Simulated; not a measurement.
## AlRh under changes of volume

One of the cells (13.196 Å³/atom); the others are scaled copies at fixed shape and fractional positions:

```
Rh Al
1.0
     2.97732    0.00000    0.00000
     0.00000    2.97732    0.00000
     0.00000    0.00000    2.97732
Rh Al
1 1
Direct
  0.50000 0.50000 0.50000
  0.00000 0.00000 0.00000
```

The cell comes from a database or a generator and needn't be the stable form of this composition.

| Property | Result |
| --- | --- |
| Program | unnamed code |
| Functional | r2SCAN |
| Potentials or basis | built-in PAW |
| Cutoff | 500 eV (not typed: the program's choice for these potentials) |
| k mesh | 9 × 9 × 9 |
| Occupations | fermi-dirac, width 0.05 eV |
| Spin | no spin polarisation |

```tsv
volume (Å³/atom)	energy over the lowest point (meV/atom)	pressure (GPa)
12.404	35.46	15.2
12.668	15.12	9.6
12.932	3.61	4.5
13.196	0.00	0.0
13.460	3.47	-4.1
13.724	?	?
13.988	28.78	-11.0
```

**Question.** What does the run at 13.724 Å³/atom give?

**Answer.** Energy over the lowest point 13.29 meV/atom; pressure -7.7 GPa.

Worked out: A Birch-Murnaghan fit of order 3 (a polynomial in V^(-2/3)) to the other rows has its minimum at 13.19 Å³/atom with B0 = V·E''(V) = 215 GPa and B' = 4.5. It gives 13.28 meV/atom at 13.724 Å³/atom, against the run's 13.29, and -dE/dV = -7.7 GPa, against -7.7.

Energies are extrapolated to zero smearing.

Caveats: the PAW data sets come from PBE, with cores solved anew for the run's functional, which leaves a small shift of forces and pressure.

Timing: 7 timed runs behind this (r2SCAN single point; inputs of 2 atoms) needed 1.1 to 1.6 s of wall time each (median 1.2 s), on 2 threads of AMD EPYC 7R43 (Zen 3). Launch command: `dft run input.yaml --threads 2 --pin off --max-ram 5632MiB --backend cpu --events-out ev --progress --plain --runs-dir out`. The hosts were shared, so the times are rough. The program was a development build.
